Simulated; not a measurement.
input.yaml

```yaml
crystal:
  lattice:
    - [3.2739622684, 0.0097284746, 0.1259349457]
    - [-1.6285560281, 2.7816100959, -0.0586049584]
    - [0.199824316, 0.0079929726, 5.0686936436]
  atoms:
    - { symbol: Nb, position: [0.6546983771, 0.3317577405, 0.7721143669] }
    - { symbol: Nb, position: [0.3453016229, 0.6682422595, 0.2278856331] }
    - { symbol: C, position: [0.0, 0.0, 0.0] }
basis:
  ecutwfc: 420
kpoints:
  mp_grid: { grid: [14, 14, 8] }
hamiltonian:
  xc: pbe
scf:
  occupations: { method: gaussian, width: 0.1 }
output:
  forces: true
  stress: true
  eigenvalues: true
  populations: true
```

It can be run as
```bash
dft run input.yaml --threads 1 --pin off --backend cpu --events-out ev --progress --plain --runs-dir out  # memory cap (--max-ram) not shown
```

Method: DFT PBE, scalar-relativistic, plane waves, PAW.

Part of what the program printed, abridged (iterations and final results):

```
SCF iter   1: F=—  HF=-9356.546248 eV  |F-HF|=—  |Δ(HF+E_count)|=         —  Δρ=7.11e-3  dr2=2.25e-2  ethr=1.77e-3  ⟨swp⟩=5.2  Hψ=66933  notcnv=0
SCF iter   2: F=—  HF=-9356.542526 eV  |F-HF|=—  |Δ(HF+E_count)|=   3.72e-3  Δρ=3.42e-3  dr2=4.26e-3  ethr=7.51e-5  ⟨swp⟩=1.1  Hψ=21485  notcnv=0
SCF iter   3: F=—  HF=-9356.542068 eV  |F-HF|=—  |Δ(HF+E_count)|=   4.58e-4  Δρ=8.33e-4  dr2=2.77e-4  ethr=1.42e-5  ⟨swp⟩=2.0  Hψ=19447  notcnv=0
SCF iter   4: F=—  HF=-9356.542039 eV  |F-HF|=—  |Δ(HF+E_count)|=   2.88e-5  Δρ=1.32e-4  dr2=9.30e-6  ethr=9.23e-7  ⟨swp⟩=2.3  Hψ=19214  notcnv=0
SCF iter   5: F=—  HF=-9356.542043 eV  |F-HF|=—  |Δ(HF+E_count)|=   3.85e-6  Δρ=3.29e-5  dr2=6.07e-7  ethr=3.10e-8  ⟨swp⟩=2.0  Hψ=19322  notcnv=0
SCF iter   6: F=-9356.542043 eV  HF=-9356.542043 eV  |F-HF|=8.03e-9  |Δ(HF+E_count)|=   9.02e-8  Δρ=7.04e-6  dr2=2.72e-8  ethr=3.33e-10  ⟨swp⟩=5.3  Hψ=61830  notcnv=0
SCF 1 converged in 6 iterations: F = -9356.542043 eV  dr2 = 2.72e-8
SCF converged after 6 iterations
Free energy (F): -9356.542043 eV
Harris-Foulkes:  -9356.542043 eV  (|F-HF|=8.03e-9)
Internal energy: -9356.531839 eV  (E = F + TS)
E sigma→0 (E₀):  -9356.536941 eV
Entropy (-TS):   -0.010204 eV (-3.401 meV/atom)
Fermi energy:    15.332222 eV
--- Per-component energies (eV) ---
  E_band       = -185.945954
  E_kinetic    = 872.655908
  E_local      = -1733.905149  (includes V_loc(G=0)·N_el)
  E_nonlocal   = 262.658623
  E_hartree    = 558.181534
  E_xc         = -398.384875
  E_vxc        = -484.440507  (∫ρ·V_xc dr)
  E_paw        = -6244.209775  (= ΣΔE_a)
  E_vpaw       = -219.274635  (= ΣTr[D̂ρ^β])
  E_aug_tail   = 0.000021  (compensation charges beyond the density's cutoff)
  E_ewald      = -2673.528126
  E_smearing   = -0.010204  (= −TS)
--- Forces (eV/Å), atoms counted from 1 ---
  atom   1  Nb     1.10078296     0.19660900    -1.57657884
  atom   2  Nb    -1.10078296    -0.19660900     1.57657884
  atom   3  C      0.00000000     0.00000000     0.00000000
--- Stress (GPa, compression-positive) ---
      -10.754871       1.668697     -10.758027
        1.668698      -7.006090      -1.953894
      -10.758028      -1.953893      -3.534157
  P = ⅓ Tr σ = -7.0984 GPa (-70.984 kbar)
--- Band table (eV; the first three rows and the last of 788) ---
  k-point 0: bands = ["-39.6827", "-39.5413", "-16.1564", "-15.5752", "-15.4805", "-15.4559", "-15.3908", "-15.2579", "3.8942", "9.7260", "11.2958", "11.6217", "13.3600", "15.0769", "15.3552", "15.8441", "16.0823", "16.5301", "17.1118"]
  k-point 1: bands = ["-39.6798", "-39.5442", "-16.1344", "-15.5730", "-15.4804", "-15.4573", "-15.3941", "-15.2803", "3.9262", "9.6861", "11.2705", "11.6066", "13.4228", "14.9961", "15.3020", "15.7765", "16.1260", "16.6291", "17.2159"]
  k-point 2: bands = ["-39.6723", "-39.5519", "-16.0752", "-15.5676", "-15.4846", "-15.4591", "-15.4047", "-15.3353", "4.0052", "9.5872", "11.2121", "11.5720", "13.5956", "14.8101", "15.1612", "15.5717", "16.3355", "16.9236", "17.4366"]
  k-point 787: bands = ["-39.5705", "-39.5576", "-16.1646", "-16.0654", "-15.6340", "-15.5406", "-15.4640", "-15.4205", "4.6843", "9.8480", "11.3700", "11.7285", "13.2248", "14.5218", "15.1873", "16.9002", "17.8007", "18.3956", "18.5389"]
--- Löwdin populations: 3 sites ---
  site symbol q [e]
     0     Nb     12.6149
     1     Nb     12.6149
     2      C      4.6156
  spilling = 0.005156 (of n_electrons = 30.000000)
```

The run converged.

Timing: the PBE single point behind this (3 atoms in its input) took 19 s on one thread (processor not recorded). The program was a development build.
